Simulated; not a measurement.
Runs of the program on YSb. Symmetry: Fm-3m, No. 225, cubic system. Conventional cell: a = 6.190 Å, b = 6.190 Å, c = 6.190 Å, α = 90.00°, β = 90.00°, γ = 90.00°. Around Sb (site symmetry m-3m) lie 6 Y at 3.10 Å. Y (site symmetry m-3m) is surrounded by 6 Sb at 3.10 Å.

```tsv
level	spin	U	hubbard projectors	double counting	gap on the mesh (eV)	pressure (GPa)
PBEsol	off	-	-	-	none	(c)
PBEsol	SOC, no magnetisation	-	-	-	none	-2.2
PBEsol+U	off	Y d U = 6 eV	ortho-atomic (the default)	fll (the default)	(a)	6.3
PBEsol+U	off	Y d U = 4 eV	ortho-atomic (the default)	fll (the default)	none	(b)
PBEsol+U	off	Y d U = 1 eV	ortho-atomic (the default)	fll (the default)	none	-0.9
PBEsol+U	off	Y d U = 2 eV	ortho-atomic (the default)	fll (the default)	none	0.5
PBEsol+U	off	Y d U = 8 eV	ortho-atomic (the default)	fll (the default)	1.52	9.3
```

Alike in all rows: task band structure; potentials or basis built-in PAW; cell as given; k mesh 8 × 8 × 8; cutoff (eV) 420; smearing fermi-dirac 0.05 eV.

Q: Estimate the missing entries.

A: (a) 0.73; (b) 3.4; (c) -2.1.

Caveats: the PAW data sets come from PBE, with cores solved anew for the run's functional, which leaves a small shift of forces and pressure; spin-orbit coupling is left out, which moves the levels of the heavy elements (some runs); the U is typed as a test and isn't derived for this compound (some runs); U without spin polarisation on a metal has little footing (some runs).

A k mesh can miss the band edges, and rows without SOC leave out spin-orbit coupling on Sb, Y.

A gap of «none» marks a metal or a gap under the smearing width.

Wall-clock times with 2 atoms in the input: PBEsol+U band structure (5 runs), 3.7 to 5.1 s each; PBEsol band structure, 4.2 s; PBEsol band structure with spin-orbit coupling, 24 s. They ran on 2 threads of Arm Neoverse V1. Launch command: `dft run input.yaml --threads 2 --pin off --max-ram 5632MiB --backend cpu --events-out ev --progress --plain --runs-dir out`. This isn't a like-for-like benchmark. The hosts were shared, so the times are rough. The program was a development build.
